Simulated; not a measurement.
A plane-wave DFT run (scalar-relativistic PAW potentials unless the input names others): input and command.

```yaml
crystal:
  lattice:
    - [6.0558342857, 0.0, 0.0]
    - [0.0, 5.5240834023, 0.0]
    - [0.0, 0.0, 5.0384889274]
  atoms:
    - { symbol: Tl, position: [0.2576334942, 0.010678413, 0.25] }
    - { symbol: Tl, position: [0.7423665058, 0.989321587, 0.75] }
    - { symbol: Tl, position: [0.2576334942, 0.489321587, 0.75] }
    - { symbol: Tl, position: [0.7423665058, 0.510678413, 0.25] }
    - { symbol: F, position: [0.8583307755, 0.0757177478, 0.25] }
    - { symbol: F, position: [0.1416692245, 0.9242822522, 0.75] }
    - { symbol: F, position: [0.8583307755, 0.4242822522, 0.75] }
    - { symbol: F, position: [0.1416692245, 0.5757177478, 0.25] }
basis:
  ecutwfc: 420
kpoints:
  mp_grid: { grid: [4, 4, 6] }
hamiltonian:
  xc: pbesol
scf:
  occupations: { method: gaussian, width: 0.02 }
  lower_state_search: standard
output:
  forces: true
  eigenvalues: true
  stress: true
```

```bash
dft run input.yaml --threads 4 --pin off --max-ram 10240MiB --backend cpu --events-out ev --progress --plain --runs-dir out
```

Abridged log:
```
Basis set: ecut = 420 eV, 3307 PW (Γ), exchange–correlation on 90×80×72 points (8 copies of the dense FFT grid, shifted against one another)
Bands: 48, of which v1, the nominal top of the filled ones, is band 40 counted from 1 (39 counted from 0)
Symmetry: 8 space group operations
k-points: 36 of 96
SCF iter   1: F=—  HF=-48386.594449 eV  |F-HF|=—  |Δ(HF+E_count)|=         —  Δρ=1.28e-2  dr2=2.01e-1  ethr=1.77e-3  ⟨swp⟩=6.4  Hψ=6108  notcnv=0  defer=1
SCF iter   2: F=—  HF=-48386.550782 eV  |F-HF|=—  |Δ(HF+E_count)|=   4.37e-2  Δρ=4.12e-3  dr2=1.66e-2  ethr=2.51e-4  ⟨swp⟩=2.1  Hψ=3634  notcnv=0  defer=112
SCF iter   3: F=—  HF=-48386.547397 eV  |F-HF|=—  |Δ(HF+E_count)|=   3.39e-3  Δρ=9.77e-4  dr2=1.76e-3  ethr=2.07e-5  ⟨swp⟩=2.0  Hψ=3208  notcnv=0  defer=112
SCF iter   4: F=—  HF=-48386.547496 eV  |F-HF|=—  |Δ(HF+E_count)|=   9.93e-5  Δρ=2.50e-4  dr2=1.04e-4  ethr=2.20e-6  ⟨swp⟩=2.0  Hψ=2599  notcnv=0  defer=76
automatic band count: iteration 4 solves 47 bands in place of 48: the levels show a gap, and the empty bands left out lie too high to hold charge; the band table lists the bands solved (type scf.n_extra_bands for more)
SCF iter   5: F=—  HF=-48386.547561 eV  |F-HF|=—  |Δ(HF+E_count)|=   6.47e-5  Δρ=4.47e-5  dr2=3.35e-6  ethr=1.30e-7  ⟨swp⟩=2.0  Hψ=2192  notcnv=0  defer=76
SCF iter   6: F=—  HF=-48386.547428 eV  |F-HF|=—  |Δ(HF+E_count)|=   1.33e-4  Δρ=1.19e-5  dr2=3.64e-7  ethr=4.19e-9  ⟨swp⟩=2.0  Hψ=2912  notcnv=0  defer=76
SCF iter   7: F=-48386.547428 eV  HF=-48386.547428 eV  |F-HF|=8.05e-9  |Δ(HF+E_count)|=   2.83e-7  Δρ=2.60e-6  dr2=1.42e-8  ethr=1.25e-10  ⟨swp⟩=8.1  Hψ=7249  notcnv=0
SCF 1 converged in 7 iterations: F = -48386.547428 eV  dr2 = 1.42e-8
SCF converged after 7 iterations
Free energy (F): -48386.547428 eV
Harris-Foulkes:  -48386.547428 eV  (|F-HF|=8.05e-9)
Internal energy: -48386.547428 eV  (E = F + TS)
E sigma→0 (E₀):  -48386.547428 eV
Fermi energy:    6.542149 eV
--- Forces (eV/Å), atoms counted from 1 ---
  atom   1  Tl    -0.00251633     0.00079336     0.00000000
  atom   2  Tl     0.00251633    -0.00079336     0.00000000
  atom   3  Tl    -0.00251633    -0.00079336     0.00000000
  atom   4  Tl     0.00251633     0.00079336     0.00000000
  atom   5  F     -0.00075652    -0.00066131     0.00000000
  atom   6  F      0.00075652     0.00066131     0.00000000
  atom   7  F     -0.00075652     0.00066131     0.00000000
  atom   8  F      0.00075652    -0.00066131     0.00000000
--- Stress (GPa, compression-positive) ---
       -0.025163       0.000000       0.000000
        0.000000       0.007868       0.000000
        0.000000       0.000000      -0.023079
  P = ⅓ Tr σ = -0.0135 GPa (-0.135 kbar)
```

Apart from outputs and empty bands, the input differs from a reference run on usual settings in scf.lower_state_search: left out → "standard". The reference, at the same geometry (not necessarily relaxed), gave pressure -0.01 GPa, largest force 0.003 eV/Å, gap on the mesh 2.88 eV. This run converged in 7 SCF iterations (reference: 7) with the reference's energy to 0.01 meV/atom, pressure -0.01 GPa, largest force 0.003 eV/Å, gap on the mesh 2.88 eV.

Spin-orbit coupling is left out, which matters for the bands of heavy elements.

It took 5 s on 4 threads of Arm Neoverse V1, on a shared host, peak memory 0.59 GiB.
